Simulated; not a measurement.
## K2Ca2C3O9, one structure, two calculations

Cell: a measured structure from the Crystallography Open Database (COD), ions relaxed with PBE at fixed cell.

```xyz
32
Lattice="6.5050 3.7557 2.8717 -6.5050 3.7557 2.8717 0.0000 -7.5113 2.8717" Properties=species:S:1:pos:R:3 pbc="T T T"
K     0.0000    0.0000    7.4966
K     3.9008   -1.1529    3.8981
K    -0.9520    3.9547    3.8981
K    -2.9489   -2.8017    3.8981
Ca    0.0000    0.0000    3.8557
Ca    0.9528   -3.0730    2.0134
Ca    2.1849    2.3617    2.0134
Ca   -3.1377    0.7114    2.0134
C    -2.5099   -0.0172    5.2732
C     1.2698   -2.1650    5.2732
C     1.2401    2.1822    5.2732
C     4.9074    2.1815    3.9524
C    -4.3429    3.1592    3.9524
C    -0.5645   -5.3407    3.9524
O    -3.5600    0.0579    6.0397
O     1.7299   -3.1120    6.0397
O     1.8301    3.0541    6.0397
O     0.0200    1.8327    5.4922
O    -1.5972   -0.8990    5.4922
O     1.5771   -0.9337    5.4922
O     0.4729   -2.4713    4.2980
O     1.9038    1.6452    4.2980
O    -2.3767    0.8261    4.2980
O    -1.8190   -5.2152    3.6715
O     5.4260    1.0323    3.6715
O    -3.6070    4.1829    3.6715
O     4.2782    2.8736    3.0579
O    -4.6277    2.2683    3.0579
O     0.3495   -5.1419    3.0579
O     1.6787   -0.7441    2.2773
O    -0.1950    1.8259    2.2773
O    -1.4837   -1.0818    2.2773
```

Sites (sets of like atoms) are named by element and the number of their first atom in this list.

First run. Computed with an electronic-structure code: DFT, PBE, plane waves and PAW, scalar-relativistic, 420 eV cutoff, Γ-centred 3×3×3 k-points, Fermi–Dirac smearing 0.02 eV.

| site | atom | V_zz (10²¹ V/m²) | η |
| --- | --- | --- | --- |
| K1 | 1 | -0.46 | 0.00 |
| K2 | 2 | -1.80 | 0.67 |
| Ca5 | 5 | 0.11 | 0.00 |
| Ca6 | 6 | 1.77 | 0.72 |
| C9 | 9 | 2.48 | 0.16 |
| C12 | 12 | 2.61 | 0.06 |
| O15 | 15 | 11.78 | 0.88 |
| O18 | 18 | -11.72 | 0.93 |
| O21 | 21 | 11.85 | 0.94 |
| O24 | 24 | -11.46 | 1.00 |
| O27 | 27 | 11.59 | 0.91 |
| O30 | 30 | 11.63 | 0.90 |

Second run. The same atoms and settings, except that the cutoff is 350 eV.

Question: What does the second run give?

Answer: 

| site | atom | V_zz | η | change of V_zz |
| --- | --- | --- | --- | --- |
| K1 | 1 | -0.46 | 0.00 | 0.00 |
| K2 | 2 | -1.80 | 0.67 | 0.00 |
| Ca5 | 5 | 0.10 | 0.00 | -0.01 |
| Ca6 | 6 | 1.77 | 0.72 | 0.00 |
| C9 | 9 | 2.42 | 0.16 | -0.06 |
| C12 | 12 | 2.54 | 0.06 | -0.07 |
| O15 | 15 | 11.64 | 0.88 | -0.14 |
| O18 | 18 | -11.58 | 0.93 | +0.14 |
| O21 | 21 | 11.71 | 0.93 | -0.14 |
| O24 | 24 | -11.32 | 1.00 | +0.14 |
| O27 | 27 | 11.46 | 0.90 | -0.13 |
| O30 | 30 | 11.49 | 0.90 | -0.14 |

The largest change of V_zz is on O15, from 11.78 to 11.64. In per cent, |V_zz| changes by 0 on K, 0 on Ca, -3 on C, -1 on O (all sites that start above 0.5).

Of two timed runs behind this (inputs of 32 atoms), the shorter needed 46 s of wall time and the longer 3.8 min, on one thread of Arm Neoverse V2. Launch command: `dft run input.yaml --threads 1 --pin off --max-ram 3072MiB --backend cpu --events-out ev --progress --plain --runs-dir out`. The hosts were shared, and the program was a development build.
